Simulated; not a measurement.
# WSeS: notebook

Aim: see how the results for WSeS move with the level of theory and the settings. Levels: PBEsol, PBEsol+U. Tasks: band structure.

Program: an electronic-structure code. These are calculated values, not measurements. Logs are shortened: lines on timing, memory, paths and dates and some standing lists are left out, and cuts for length are marked.

## 1. The structure

The cell holds a slab with vacuum, 6 atoms: a = 3.248 Å, b = 3.248 Å, c = 22.773 Å, α = 90.00°, β = 90.00°, γ = 120.00°.

## 2. Band structure, PBEsol

Contents of input.yaml:

```yaml
crystal:
  lattice:
    - [3.2478306547, 0.0, 0.0]
    - [-1.6239153274, 2.8127038542, 0.0]
    - [0.0, 0.0, 22.77338267]
  atoms:
    - { symbol: W, position: [0.3333333333, 0.6666666667, 0.4513228] }
    - { symbol: W, position: [0.0, 0.0, 0.15054715] }
    - { symbol: Se, position: [0.0, 0.0, 0.37720394] }
    - { symbol: Se, position: [0.0, 0.0, 0.52538137] }
    - { symbol: S, position: [0.3333333333, 0.6666666667, 0.21810246] }
    - { symbol: S, position: [0.3333333333, 0.6666666667, 0.08304627] }
hamiltonian:
  xc: pbesol
  pseudopotentials: { kind: paw }
kpoints:
  mp_grid: { grid: [9, 9, 2] }
  band_path:
    path:
      - [[0.0, 0.0, 0.0], [0.5, 0.0, 0.0], [0.3333333333, 0.3333333333, 0.0], [0.0, 0.0, 0.0], [0.0, 0.0, 0.5], [0.5, 0.0, 0.5], [0.3333333333, 0.3333333333, 0.5], [0.0, 0.0, 0.5]]
      - [[0.5, 0.0, 0.5], [0.5, 0.0, 0.0]]
      - [[0.3333333333, 0.3333333333, 0.0], [0.3333333333, 0.3333333333, 0.5]]
    npoints: 14
scf:
  occupations: { method: fermi_dirac, width: 0.05 }
  n_extra_bands: 15
output:
  forces: true
  stress: true
  eigenvalues: true
  fatbands: true
```

Potentials or basis: built-in PAW.

Run with:

```
> dft run input.yaml --threads 2 --pin off --max-ram 5632MiB --backend cpu --events-out ev --progress --plain --runs-dir out
```

Standard output:

```text
Warning: RAYON_NUM_THREADS=2 ignored (pool sized by the plan → 2); use --threads N
scf.n_extra_bands = 15 over 36 filled bands (N_el = 72.0): the run solves 51 bands
Engine: dft, x86_64-unknown-linux-gnu
Pseudopotentials: kind: paw
Pseudopotential: W, paw, valence charge 14, recommended cutoff 420 eV (normal), W.paw
Pseudopotential: Se, paw, valence charge 16, recommended cutoff 420 eV (normal), Se.paw
Pseudopotential: S, paw, valence charge 6, recommended cutoff 420 eV (normal), S.paw
Functional definition: PBEsol
  exchange = pbesol_x
  correlation = pbesol_c
Crystal: 6 atoms, lattice volume = 208.039 Å³
Basis set: ecut = 420 eV, 4157 PW (Γ), exchange–correlation on 48×48×320 points (8 copies of the dense FFT grid, shifted against one another)
Bands: 51, of which v1, the nominal top of the filled ones, is band 36 counted from 1 (35 counted from 0)
Symmetry: 6 space group operations
Space group: P3m1 (ITA 156), of the structure as read, at distance tolerance 5.9e-5 Å
k-points: 24 of 162 (time reversal used)
Non-local potential: W, projectors of the file, l = 0: 3, l = 1: 2, l = 2: 2, l = 3: 1
Non-local potential: Se, projectors of the file, l = 0: 2, l = 1: 2, l = 2: 3, l = 3: 1
Non-local potential: S, projectors of the file, l = 0: 2, l = 1: 2, l = 2: 2
PAW form: soft (Blöchl's): semilocal exchange-correlation on the pseudo side does not see the compensation charge
PAW frozen core: W, regenerated for the run's functional, and the local potential with it (the file was generated under x = pbe(κ = 0.804, μ = 0.2195149727645171), c = pbe(β = 0.06672455060314922))
PAW frozen core: Se, regenerated for the run's functional, and the local potential with it (the file was generated under x = pbe(κ = 0.804, μ = 0.2195149727645171), c = pbe(β = 0.06672455060314922))
PAW frozen core: S, regenerated for the run's functional, and the local potential with it (the file was generated under x = pbe(κ = 0.804, μ = 0.2195149727645171), c = pbe(β = 0.06672455060314922))
PAW one-centre angular grid: W, 590 points (default); XC on 64 Gauss nodes
PAW one-centre angular grid: Se, 590 points (default); XC on 64 Gauss nodes
PAW one-centre angular grid: S, 110 points (default); XC on 64 Gauss nodes
Initial density: superposition of atomic densities (neutral atoms: chi_scale 0, normalization atom), corrected by the library's trained network
Initial wavefunctions: pseudopotential atomic-orbital guess
Functional: x = pbesol(κ = 0.804, μ = 0.12345679012345678), c = pbesol(β = 0.046)
SCF iter   1: F=—  HF=-33135.707289 eV  |F-HF|=—  |Δ(HF+E_count)|=         —  Δρ=5.45e-3  dr2=1.25e-1  ethr=1.77e-3  ⟨swp⟩=8.5  Hψ=5889  notcnv=0  defer=48
preconditioner: auto → Resta (q_TF=auto, 2.286 Å⁻¹)  ε∞=3.2  [insulator: Δε(μ)=0.787 eV  Ē_g=10.417 eV  σ=0.050 eV  W_gap=1.00  n_scr=34 (ndim 8)  ℏωp=15.4 eV  f_vac=0.434  D(μ)=0.00/eV (n_scr^D=0)  ε∞_Penn≈3.2  vacuum switching on, ρ_ref=7.9e-3 e/Å³]
SCF iter   2: F=—  HF=-33135.701919 eV  |F-HF|=—  |Δ(HF+E_count)|=   5.37e-3  Δρ=2.91e-3  dr2=3.59e-2  ethr=1.74e-4  ⟨swp⟩=3.0  Hψ=2072  notcnv=0  defer=156
SCF iter   3: F=—  HF=-33135.699034 eV  |F-HF|=—  |Δ(HF+E_count)|=   2.88e-3  Δρ=1.56e-3  dr2=3.20e-3  ethr=4.99e-5  ⟨swp⟩=2.0  Hψ=1490  notcnv=0  defer=156
SCF iter   4: F=—  HF=-33135.701125 eV  |F-HF|=—  |Δ(HF+E_count)|=   2.09e-3  Δρ=6.81e-4  dr2=3.62e-3  ethr=4.44e-6  ⟨swp⟩=2.2  Hψ=1640  notcnv=0  defer=156
SCF iter   5: F=—  HF=-33135.701010 eV  |F-HF|=—  |Δ(HF+E_count)|=   1.15e-4  Δρ=1.58e-4  dr2=6.63e-5  ethr=4.44e-6  ⟨swp⟩=2.0  Hψ=1198  notcnv=0  defer=156
SCF iter   6: F=—  HF=-33135.700920 eV  |F-HF|=—  |Δ(HF+E_count)|=   8.94e-5  Δρ=7.77e-5  dr2=4.03e-5  ethr=9.21e-8  ⟨swp⟩=2.9  Hψ=1993  notcnv=0  defer=156
SCF iter   7: F=—  HF=-33135.700921 eV  |F-HF|=—  |Δ(HF+E_count)|=   1.19e-6  Δρ=3.01e-5  dr2=4.45e-6  ethr=5.60e-8  ⟨swp⟩=2.0  Hψ=1330  notcnv=0  defer=156
SCF iter   8: F=—  HF=-33135.700921 eV  |F-HF|=—  |Δ(HF+E_count)|=   1.90e-7  Δρ=1.43e-5  dr2=4.69e-7  ethr=6.19e-9  ⟨swp⟩=2.2  Hψ=1577  notcnv=0  defer=156
SCF iter   9: F=—  HF=-33135.700922 eV  |F-HF|=—  |Δ(HF+E_count)|=   4.44e-7  Δρ=4.30e-6  dr2=1.13e-7  ethr=1.39e-10  ⟨swp⟩=17.0  Hψ=6872  notcnv=0
SCF iter  10: F=-33135.700922 eV  HF=-33135.700922 eV  |F-HF|=3.78e-8  |Δ(HF+E_count)|=   5.69e-9  Δρ=2.32e-6  dr2=5.41e-8  ethr=1.39e-10  ⟨swp⟩=7.0  Hψ=4594  notcnv=0
SCF 1 converged in 10 iterations: F = -33135.700922 eV  dr2 = 5.41e-8
NSCF: frozen V_eff on 129 k-points
SCF converged after 10 iterations
Free energy (F): -33135.700922 eV
Harris-Foulkes:  -33135.700922 eV  (|F-HF|=3.78e-8)
Internal energy: -33135.700905 eV  (E = F + TS)
E sigma→0 (E₀):  -33135.700913 eV
Entropy (-TS):   -0.000016 eV (-0.003 meV/atom)
Fermi energy:    4.727876 eV
--- Per-component energies (eV) ---
  E_band       = -1602.277404
  E_kinetic    = 1353.341260
  E_local      = -51060.746678  (includes V_loc(G=0)·N_el)
  E_nonlocal   = -1120.938636
  E_hartree    = 24952.543780
  E_xc         = -930.208770
  E_vxc        = -849.291508  (∫ρ·V_xc dr)
  E_paw        = -21776.595316  (= ΣΔE_a)
  E_vpaw       = 170.303869  (= ΣTr[D̂ρ^β])
  E_aug_tail   = -0.001359  (compensation charges beyond the density's cutoff)
  E_ewald      = 15444.320429
  E_core_change = 2.584384  (= ΣΔE_core)
  E_smearing   = -0.000016  (= −TS)
  E_closure    = -0.000000  (closes the sum)
  Σ components = -33135.700922   (vs F -33135.700922, Δ=0.00e0)
--- Forces (eV/Å), atoms counted from 1 ---
  atom   1  W      0.00000000     0.00000000    -0.01346516
  atom   2  W      0.00000000     0.00000000     0.01092908
  atom   3  Se    -0.00000000    -0.00000000     0.07659640
  atom   4  Se    -0.00000000     0.00000000    -0.09486632
  atom   5  S      0.00000000    -0.00000000    -0.10314620
  atom   6  S      0.00000000     0.00000000     0.12404023
  max |Σ_I F_I| component: 8.80e-5 eV/Å
--- Stress (GPa, compression-positive) ---
       -2.065164       0.000000      -0.000000
        0.000000      -2.065164       0.000000
        0.000000       0.000000      -0.659423
  P = ⅓ Tr σ = -1.5966 GPa (-15.966 kbar)
--- Band table (eV; the first three rows and the last of 24) ---
  k-point 0: bands = ["-70.3416", "-69.5316", "-43.2172", "-43.2172", "-43.2128", "-43.2128", "-43.1867", "-43.1867", "-43.1808", "-43.1808", "-43.1744", "-43.1676", "-34.5785", "-34.4872", "-34.4872", "-33.8472", "-33.6664", "-33.6664", "-10.9616", "-10.6181", "-9.3667", "-9.2355", "-2.5521", "-2.0231", "0.6060", "0.6060", "1.5257", "1.8382", "1.8382", "2.0712", "2.0712", "2.2430", "3.2436", "3.2436", "3.6827", "4.0931", "6.3752", "6.3752", "6.6413", "6.6413", "7.4498", "7.4498", "7.6078", "7.6078", "8.4301", "8.8941", "9.2610", "9.7640", "10.8315", "11.7990", "11.9406"]
  k-point 1: bands = ["-70.3416", "-69.5316", "-43.2172", "-43.2172", "-43.2128", "-43.2128", "-43.1867", "-43.1867", "-43.1808", "-43.1808", "-43.1744", "-43.1676", "-34.5785", "-34.4871", "-34.4871", "-33.8472", "-33.6663", "-33.6663", "-10.9616", "-10.6181", "-9.3667", "-9.2355", "-2.5521", "-2.0231", "0.6060", "0.6060", "1.5257", "1.8382", "1.8382", "2.0712", "2.0712", "2.2430", "3.2436", "3.2436", "3.6827", "4.0931", "6.3752", "6.3752", "6.6413", "6.6413", "7.4499", "7.4499", "7.6078", "7.6078", "8.4355", "8.8685", "9.2912", "9.7608", "10.8162", "11.7812", "11.9301"]
  k-point 2: bands = ["-70.3401", "-69.5302", "-43.2172", "-43.2166", "-43.2128", "-43.2122", "-43.1870", "-43.1868", "-43.1811", "-43.1809", "-43.1741", "-43.1673", "-34.5727", "-34.5197", "-34.4948", "-33.8406", "-33.6985", "-33.6738", "-10.7738", "-10.4229", "-9.2689", "-9.1695", "-2.3318", "-1.7764", "0.1387", "0.7902", "0.9512", "1.5141", "1.5580", "1.6142", "2.2618", "2.3656", "2.9268", "3.2028", "3.6219", "3.9156", "6.2508", "6.3026", "6.4698", "6.7288", "6.8983", "7.0867", "7.3641", "7.7600", "9.1193", "9.3360", "9.6548", "10.4554", "11.1339", "12.0969", "12.6475"]
  k-point 23: bands = ["-70.3275", "-69.5175", "-43.2148", "-43.2139", "-43.2102", "-43.2095", "-43.1886", "-43.1880", "-43.1825", "-43.1821", "-43.1716", "-43.1648", "-34.6925", "-34.6624", "-34.5224", "-33.8681", "-33.8390", "-33.7835", "-8.7368", "-8.4870", "-8.1390", "-8.0905", "-1.9871", "-1.6209", "-1.2102", "-1.0602", "-0.7668", "-0.2308", "-0.1574", "0.4675", "0.6326", "0.9085", "1.4951", "1.8852", "3.5846", "4.3324", "5.1227", "6.1362", "6.9101", "7.2452", "7.5509", "7.9410", "8.8340", "9.4561", "10.1291", "10.3208", "10.4148", "11.1036", "12.8778", "12.9556", "14.1816"]
```

Run time: 34 s. Hardware: 2 threads of Intel Xeon 6975P-C (Granite Rapids), shared host; peak memory 0.95 GiB.

What came out:

* Free energy: -33135.7009 eV
* Largest force: 0.124 eV/Å
* Band gap on the k mesh: 0.79 eV, direct
* Band gap along the path: 0.79 eV, direct

Forces on the atoms (eV/Å):
```
W    0.000  0.000 -0.013
W    0.000  0.000  0.011
Se   0.000  0.000  0.077
Se   0.000  0.000 -0.095
S    0.000  0.000 -0.103
S    0.000  0.000  0.124
```

Levels at the corners of the path, in eV from the valence-band top:
```
point  band 33  band 34  band 35  band 36  band 37  band 38  band 39  band 40
    Γ    -1.09    -1.09    -0.65    -0.24     2.04     2.04     2.31     2.31
    M    -2.14    -1.56    -1.05    -0.77     1.86     2.33     2.63     2.88
    K    -2.84    -2.45    -0.75     0.00     0.79     1.80     2.58     2.91
    Γ    -1.09    -1.09    -0.65    -0.24     2.04     2.04     2.31     2.31
    A    -1.09    -1.09    -0.65    -0.24     2.04     2.04     2.31     2.31
    L    -2.14    -1.56    -1.05    -0.77     1.86     2.33     2.63     2.88
    H    -2.84    -2.45    -0.75     0.00     0.79     1.80     2.58     2.91
    A    -1.09    -1.09    -0.65    -0.24     2.04     2.04     2.31     2.31
    L    -2.14    -1.56    -1.05    -0.77     1.86     2.33     2.63     2.88
    M    -2.14    -1.56    -1.05    -0.77     1.86     2.33     2.63     2.88
    K    -2.84    -2.45    -0.75     0.00     0.79     1.80     2.58     2.91
    H    -2.84    -2.45    -0.75     0.00     0.79     1.80     2.58     2.91
```

Caveat: spin-orbit coupling is left out, which moves the levels of the heavy elements; the PAW data sets come from PBE, with cores solved anew for the run's functional, which leaves a small shift of forces and pressure. PBEsol gaps usually lie below the measured ones, often by a third to a half.

## 3. Band structure, PBEsol+U

Changes to input.yaml since step 2:

```diff
@@ -15,2 +15,3 @@
   pseudopotentials: { kind: paw }
+  hubbard: { sites: [{ species: W, l: d, u_eff: 1.0 }] }
 kpoints:
@@ -30,2 +31,6 @@
   eigenvalues: true
-  fatbands: true
+  fatbands: false
+  write_density: true
+  write_potential: true
+  elf: true
+  volumetric_format: npy
```

Potentials or basis: built-in PAW.

Run with:

```
> dft run input.yaml --threads 2 --pin off --max-ram 5632MiB --backend cpu --events-out ev --progress --plain --runs-dir out
```

It took 23 s on 2 threads of Intel Xeon 6975P-C (Granite Rapids), shared host; peak memory 1.5 GiB.

It converged, with:

```
Free energy             : -33133.2149 eV
Largest force           : 0.117 eV/Å
Band gap on the k mesh  : 0.75 eV, direct
Band gap along the path : 0.75 eV, direct
```

Forces in eV/Å, atoms in the order of the input:
```
W    0.000  0.000 -0.014
W    0.000  0.000  0.011
Se   0.000  0.000  0.079
Se   0.000  0.000 -0.097
S    0.000  0.000 -0.097
S    0.000  0.000  0.117
```

Stress tensor (GPa, compression positive):
```
-2.04  0.00  0.00
 0.00 -2.04  0.00
 0.00  0.00 -0.65
```

Levels at the corners of the path, in eV from the valence-band top:
```
point  band 32  band 33  band 34  band 35  band 36  band 37  band 38  band 39  band 40  band 41
    Γ    -2.07    -1.05    -1.05    -0.67    -0.26     2.08     2.08     2.32     2.32     3.14
    M    -2.26    -2.13    -1.57    -1.06    -0.75     1.85     2.30     2.62     2.86     3.26
    K    -3.41    -2.81    -2.42    -0.75     0.00     0.75     1.78     2.61     2.95     3.22
    Γ    -2.07    -1.05    -1.05    -0.67    -0.26     2.08     2.08     2.32     2.32     3.14
    A    -2.07    -1.05    -1.05    -0.67    -0.26     2.08     2.08     2.32     2.32     3.14
    L    -2.26    -2.13    -1.57    -1.06    -0.75     1.85     2.30     2.62     2.86     3.26
    H    -3.41    -2.81    -2.42    -0.75     0.00     0.75     1.78     2.61     2.95     3.22
    A    -2.07    -1.05    -1.05    -0.67    -0.26     2.08     2.08     2.32     2.32     3.14
    L    -2.26    -2.13    -1.57    -1.06    -0.75     1.85     2.30     2.62     2.86     3.26
    M    -2.26    -2.13    -1.57    -1.06    -0.75     1.85     2.30     2.62     2.86     3.26
    K    -3.41    -2.81    -2.42    -0.75     0.00     0.75     1.78     2.61     2.95     3.22
    H    -3.41    -2.81    -2.42    -0.75     0.00     0.75     1.78     2.61     2.95     3.22
```

Eigenvalues of the final occupation matrices:
| site | spin | trace | eigenvalues |
| --- | --- | --- | --- |
| site 1 | 1 | 2.53 | 0.47 0.47 0.52 0.52 0.55 |
| site 2 | 1 | 2.46 | 0.45 0.45 0.50 0.50 0.56 |

Caveat: spin-orbit coupling is left out, which moves the levels of the heavy elements; the PAW data sets come from PBE, with cores solved anew for the run's functional, which leaves a small shift of forces and pressure.

(Continued in part 2 of 2.)
